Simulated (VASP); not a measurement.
# BP (P6_3mc) in VASP: single point with LDA

Aim: the single point of BP with LDA.

Program: VASP 6.6.1. These are calculated values, not measurements. Logs are shortened: lines on timing, memory, paths and dates and some standing lists are left out, and cuts for length are marked.

### 1 The structure

The structure is hexagonal, space group P6_3mc (No. 186). The conventional cell has a = 3.188 Å, b = 3.188 Å, c = 5.290 Å, α = 90.00°, β = 90.00°, γ = 120.00°. B (site symmetry 3m) is surrounded by 4 P at 1.96 to 1.98 Å. P (site symmetry 3m) is surrounded by 4 B at 1.96 to 1.98 Å.

Measurements of this composition are mostly on another form, of space group No. 216.

### 2 Single point, LDA

INCAR

```
PREC = Accurate
ENCUT = 520
EDIFF = 1E-6
ISMEAR = 0
SIGMA = 0.1
LREAL = F
LASPH = T
NELM = 100
ALGO = Fast
ISIF = 2
LWAVE = F
LCHARG = T
LELF = T
LVHAR = T
NBANDS = 16
```

KPOINTS

```
regular mesh
0
Gamma
  6 6 4
```

POSCAR

```
BP
1.0
    3.1883156361      0.0000000000      0.0000000000
   -1.5941578181      2.7611623362      0.0000000000
    0.0000000000      0.0000000000      5.2900735300
B P
2 2
Direct
    0.6666666700      0.3333333300      0.5004073400
    0.3333333300      0.6666666700      0.0004073400
    0.6666666700      0.3333333300      0.8745926600
    0.3333333300      0.6666666700      0.3745926600
```

Potentials or basis: VASP PAW LDA potentials, release 64 (B, P).

The run is started by

```
$ cat potpaw_LDA.64/B/POTCAR potpaw_LDA.64/P/POTCAR > POTCAR
$ mpirun -np 1 vasp_std > vasp.out
```

OUTCAR:

```text
PREC = Accurate
   ENCUT = 520
   EDIFF = 1E-6
   ISMEAR = 0
   LREAL = F
   LASPH = T
   NELM = 100
   ISIF = 2

 ion  position               nearest neighbor table
   1  0.667  0.333  0.500-   4 1.96   4 1.96   4 1.96   3 1.98
   2  0.333  0.667  0.000-   3 1.96   3 1.96   3 1.96   4 1.98
   3  0.667  0.333  0.875-   2 1.96   2 1.96   2 1.96   1 1.98
   4  0.333  0.667  0.375-   1 1.96   1 1.96   1 1.96   2 1.98

  LATTYP: Found a hexagonal cell.
 ALAT       =     3.1883156361
 C/A-ratio  =     1.6592063440

  Lattice vectors:

 A1 = (   3.1883156361,   0.0000000000,   0.0000000000)
 A2 = (  -1.5941578181,   2.7611623362,   0.0000000000)
 A3 = (   0.0000000000,   0.0000000000,   5.2900735300)

Analysis of symmetry for initial positions (statically):
=====================================================================
 Subroutine PRICEL returns:
 Original cell was already a primitive cell.

 Routine SETGRP: Setting up the symmetry group for a
 hexagonal supercell.

 Subroutine GETGRP returns: Found 12 space group operations
 (whereof  6 operations were pure point group operations)
 out of a pool of 24 trial point group operations.

The static configuration has the point symmetry C_3v.
 The point group associated with its full space group is C_6v.

Analysis of symmetry for dynamics (positions and initial velocities):
=====================================================================
 Subroutine PRICEL returns:
 Original cell was already a primitive cell.

 Routine SETGRP: Setting up the symmetry group for a
 hexagonal supercell.

 Subroutine GETGRP returns: Found 12 space group operations
 (whereof  6 operations were pure point group operations)
 out of a pool of 24 trial point group operations.

The dynamic configuration has the point symmetry C_3v.
 The point group associated with its full space group is C_6v.

 Subroutine INISYM returns: Found 12 space group operations
 (whereof  6 operations are pure point group operations),
 and found     1 'primitive' translations

----------------------------------------------------------------------------------------

                                     Primitive cell

  volume of cell :      46.5709

  direct lattice vectors                    reciprocal lattice vectors
     3.188315636  0.000000000  0.000000000     0.313645233  0.181083160  0.000000000
    -1.594157818  2.761162336  0.000000000     0.000000000  0.362166319  0.000000000
     0.000000000  0.000000000  5.290073530     0.000000000  0.000000000  0.189033289

  length of vectors
     3.188315636  3.188315636  5.290073530     0.362166319  0.362166319  0.189033289

  position of ions in fractional coordinates (direct lattice)
     0.666666670  0.333333330  0.500407340
     0.333333330  0.666666670  0.000407340
     0.666666670  0.333333330  0.874592660
     0.333333330  0.666666670  0.374592660

  ion indices of the primitive-cell ions
   primitive index   ion index
                 1           1
                 2           2
                 3           3
                 4           4

----------------------------------------------------------------------------------------

 KPOINTS: regular mesh

Automatic generation of k-mesh.
 Grid dimensions read from file:
 generate k-points for:    6    6    4

 Generating k-lattice:

  Cartesian coordinates                     Fractional coordinates (reciprocal lattice)
     0.052274205  0.030180527  0.000000000     0.166666667  0.000000000  0.000000000
     0.000000000  0.060361053  0.000000000     0.000000000  0.166666667  0.000000000
     0.000000000  0.000000000  0.047258322     0.000000000  0.000000000  0.250000000

  Length of vectors
     0.060361053  0.060361053  0.047258322

  Shift w.r.t. Gamma in fractional coordinates (k-lattice)
     0.000000000  0.000000000  0.000000000

 Subroutine IBZKPT returns following result:
 ===========================================

 Found     21 irreducible k-points:

 Following reciprocal coordinates:
            Coordinates               Weight
  0.000000  0.000000  0.000000      1.000000
  0.166667 -0.000000  0.000000      6.000000
  0.333333  0.000000  0.000000      6.000000
  0.500000  0.000000  0.000000      3.000000
  0.166667  0.166667  0.000000      6.000000
  0.333333  0.166667  0.000000     12.000000
[... 13 lines left out ...]
  0.333333  0.166667  0.500000     12.000000
  0.333333  0.333333  0.500000      2.000000
   k-points           NKPTS =     21   k-points in BZ     NKDIM =     21   number of bands    NBANDS=     16
   number of dos      NEDOS =    301   number of ions     NIONS =      4
   total plane-waves  NPLWV =  23040
   dimension x,y,z NGX =    24 NGY =   24 NGZ =   40
   dimension x,y,z NGXF=    48 NGYF=   48 NGZF=   80
   ions per type =               2   2
   NGX,Y,Z   is equivalent  to a cutoff of  12.51, 12.51, 12.57 a.u.
   NGXF,Y,Z  is equivalent  to a cutoff of  25.03, 25.03, 25.14 a.u.
 SYSTEM =  unknown system
   PREC   = accura    normal or accurate (medium, high low for compatibility)
   ISTART =      0    job   : 0-new  1-cont  2-samecut
   ICHARG =      2    charge: 1-file 2-atom 10-const
   ISPIN  =      1    spin polarized calculation?
   LNONCOLLINEAR =      F non collinear calculations
   LSORBIT =      F    spin-orbit coupling
   LASPH  =      T    aspherical Exc in radial PAW
   ENCUT  =  520.0 eV  38.22 Ry    6.18 a.u.   5.93  5.93  9.84*2*pi/ulx,y,z
   NELM   =    100;   NELMIN=  2; NELMDL= -5     # of ELM steps
   EDIFF  = 0.1E-05   stopping-criterion for ELM
   LREAL  =      F    real-space projection
   EDIFFG = 0.1E-04   stopping-criterion for IOM
   NSW    =      0    number of steps for IOM
   IBRION =     -1    ionic relax: 0-MD 1-quasi-New 2-CG
   NFREE  =      0    steps in history (QN), initial steepest desc. (CG)
   ISIF   =      2    stress and relaxation
   ISYM   =      2    0-nonsym 1-usesym 2-fastsym
   POTIM  = 0.5000    time-step for ionic-motion
   TEBEG  =    0.0;   TEEND  =   0.0 temperature during run
   PSTRESS=    0.0 pullay stress
   NELECT =      16.0000    total number of electrons
   NUPDOWN=      -1.0000    fix difference up-down
   EMIN   =  10.00;   EMAX   =-10.00  energy-range for DOS
   EFERMI =   0.00;   METHOD = LEGACY
   ISMEAR =     0;   SIGMA  =   0.10  broadening in eV -4-tet -1-fermi 0-gaus
   EFERMI_NEDOS =   21; number of points for ismear=-14 and -15
   IALGO  =     68    algorithm
   IMIX   =      4    mixing-type and parameters
     AMIX     =   0.40;   BMIX     =  1.00
     AMIX_MAG =   1.60;   BMIX_MAG =  1.00
  volume/ion in A,a.u.               =      11.64        78.57
  Fermi-wavevector in a.u.,A,eV,Ry     =   1.146594  2.166749 17.887292  1.314679
  Thomas-Fermi vector in A             =   2.283278
   LORBIT       =      0    0 simple, 1 ext, 2 COOP (PROOUT), +10 PAW based schemes
   GGA     = CA    functional components
   LHFCALC =     F    Hartree Fock is set to
   AEXX    =    0.0000 exact exchange contribution
   IVDW    =     0    specifies the selected vdW correction
   LEPSILON=     F    determine dielectric tensor
   LRPA    =     F    only Hartree local field effects (RPA)
 non-spin polarized calculation
 RMM-DIIS sequential band-by-band and
 Gauss-broadening in eV      SIGMA  =   0.10
  energy-cutoff  :      520.00
  volume of cell :       46.57
 maximum number of plane-waves:      1278
 NGX is ok and might be reduce to    24
   NGX = 11   NGY = 11   NGZ = 19

 number of electron      16.0000001 magnetization

 Free energy of the ion-electron system (eV)
  ---------------------------------------------------
  ext. energy  EPLUGINS =         0.00000000
  ---------------------------------------------------
  free energy    TOTEN  =       -28.71999037 eV

  energy without entropy =      -28.71999037  energy(sigma->0) =      -28.71999037

 E-fermi :   8.1632     XC(G=0): -11.0966

 val. band max:        7.7535128455   @ k =   0.0000   0.0000   0.0000
 cond. band min:       8.6554908620   @ k =   0.3333   0.3333   0.0000
 fundamental gap:      0.9019780165
 Fermi energy:         8.1631766428

 k-point     1 :       0.0000    0.0000    0.0000
  band No.  band energies     occupation
      1      -7.9857      2.00000
      2      -4.7413      2.00000
      3      -1.6018      2.00000
      4       5.6433      2.00000
      5       5.6433      2.00000
      6       7.3141      2.00000
[... 8 lines left out ...]
     15      15.5429      0.00000
     16      17.0589      0.00000

 k-point     2 :       0.1667   -0.0000    0.0000
  band No.  band energies     occupation
      1      -7.5380      2.00000
      2      -4.3312      2.00000
      3      -1.2195      2.00000
      4       3.3764      2.00000
      5       4.8439      2.00000
      6       5.8111      2.00000
[... 8 lines left out ...]
     15      15.0388      0.00000
     16      16.9684      0.00000

 k-point     3 :       0.3333    0.0000    0.0000
  band No.  band energies     occupation
      1      -6.2474      2.00000
      2      -3.2924      2.00000
      3      -0.5908      2.00000
      4       0.7011      2.00000
      5       2.6726      2.00000
      6       3.8015      2.00000
[... 8 lines left out ...]
     15      17.4951      0.00000
     16      17.6059      0.00000

 k-point     4 :       0.5000    0.0000    0.0000
  band No.  band energies     occupation
      1      -4.8179      2.00000
      2      -3.3942      2.00000
      3      -0.7862      2.00000
      4       0.5310      2.00000
      5       1.3385      2.00000
      6       3.4065      2.00000
[... 8 lines left out ...]
     15      17.1844      0.00000
     16      19.2958      0.00000

 k-point     5 :       0.1667    0.1667    0.0000
  band No.  band energies     occupation
      1      -6.6641      2.00000
      2      -3.5791      2.00000
      3      -0.5914      2.00000
      4       1.5634      2.00000
      5       2.9487      2.00000
      6       3.9318      2.00000
[... 8 lines left out ...]
     15      15.4206      0.00000
     16      17.1860      0.00000

 k-point     6 :       0.3333    0.1667    0.0000
  band No.  band energies     occupation
      1      -5.0815      2.00000
      2      -2.9540      2.00000
      3      -0.6926      2.00000
      4       1.1011      2.00000
      5       1.4729      2.00000
      6       1.9926      2.00000
[... 8 lines left out ...]
     15      16.4614      0.00000
     16      17.3063      0.00000
[... 210 lines left out ...]
 k-point    18 :       0.5000    0.0000    0.5000
  band No.  band energies     occupation
      1      -3.9978      2.00000
      2      -3.9978      2.00000
      3      -1.2494      2.00000
      4      -1.2494      2.00000
      5       4.3088      2.00000
      6       4.3088      2.00000
[... 8 lines left out ...]
     15      18.2498      0.00000
     16      18.2498      0.00000

 k-point    19 :       0.1667    0.1667    0.5000
  band No.  band energies     occupation
      1      -5.6158      2.00000
      2      -5.6158      2.00000
      3       1.7708      2.00000
      4       1.7708      2.00000
      5       3.7732      2.00000
      6       3.7732      2.00000
[... 8 lines left out ...]
     15      15.7626      0.00000
     16      15.7626      0.00000

 k-point    20 :       0.3333    0.1667    0.5000
  band No.  band energies     occupation
      1      -4.1659      2.00000
      2      -4.1659      2.00000
      3      -0.4908      2.00000
      4      -0.4908      2.00000
      5       2.7143      2.00000
      6       2.7143      2.00000
[... 8 lines left out ...]
     15      17.2557      0.00000
     16      17.2557      0.00000

 k-point    21 :       0.3333    0.3333    0.5000
  band No.  band energies     occupation
      1      -3.3381      2.00000
      2      -3.3381      2.00000
      3      -0.8881      2.00000
      4      -0.8881      2.00000
      5       1.2395      2.00000
      6       1.2395      2.00000
[... 8 lines left out ...]
     15      17.2487      0.00000
     16      17.3882      0.00000

------------------------ aborting loop because EDIFF is reached ----------------------------------------

  FORCE on cell =-STRESS in cart. coord.  units (eV):
  Direction    XX          YY          ZZ          XY          YZ          ZX
  --------------------------------------------------------------------------------------
  -------------------------------------------------------------------------------------
  Total       -1.3335376     -1.3335376     -1.4422544      0.0000000      0.0000000      0.0000000
  in kB      -45.8776222    -45.8776222    -49.6178005      0.0000000      0.0000000      0.0000000
  external PRESSURE =     -47.1243483 kB  Pullay stress =       0.0000000 kB

 VOLUME and BASIS-vectors are now :
 -----------------------------------------------------------------------------
  energy-cutoff  :      520.00
  volume of cell :       46.57
      direct lattice vectors                 reciprocal lattice vectors
     3.188315636  0.000000000  0.000000000     0.313645233  0.181083160  0.000000000
    -1.594157818  2.761162336  0.000000000     0.000000000  0.362166319  0.000000000
     0.000000000  0.000000000  5.290073530     0.000000000  0.000000000  0.189033289

 POSITION                                       TOTAL-FORCE (eV/Angst)
 -----------------------------------------------------------------------------------
      1.59416      0.92039      2.64719         0.000000      0.000000     -0.020871
     -0.00000      1.84077      0.00215        -0.000000      0.000000     -0.020871
      1.59416      0.92039      4.62666         0.000000     -0.000000      0.020871
     -0.00000      1.84077      1.98162        -0.000000      0.000000      0.020871
 -----------------------------------------------------------------------------------
    total drift:                               -0.000004      0.000002     -0.000171

  FREE ENERGIE OF THE ION-ELECTRON SYSTEM (eV)
  ---------------------------------------------------
  free  energy   TOTEN  =       -28.7199903711 eV

  energy  without entropy=      -28.7199903711  energy(sigma->0) =      -28.71999037
```

It took 9.4 s on 1 thread of Intel Xeon Platinum 8488C (Sapphire Rapids), shared host; peak memory 0.13 GiB.

What came out:

| Property | Result |
| --- | --- |
| Free energy | -28.7200 eV |
| Pressure | -4.7 GPa |
| Largest force | 0.021 eV/Å |
| Band gap on the k mesh | 0.90 eV, indirect (least direct gap 2.72 eV) |

Forces on the atoms (eV/Å):
```
B    0.000  0.000 -0.021
B    0.000  0.000 -0.021
P    0.000  0.000  0.021
P    0.000  0.000  0.021
```
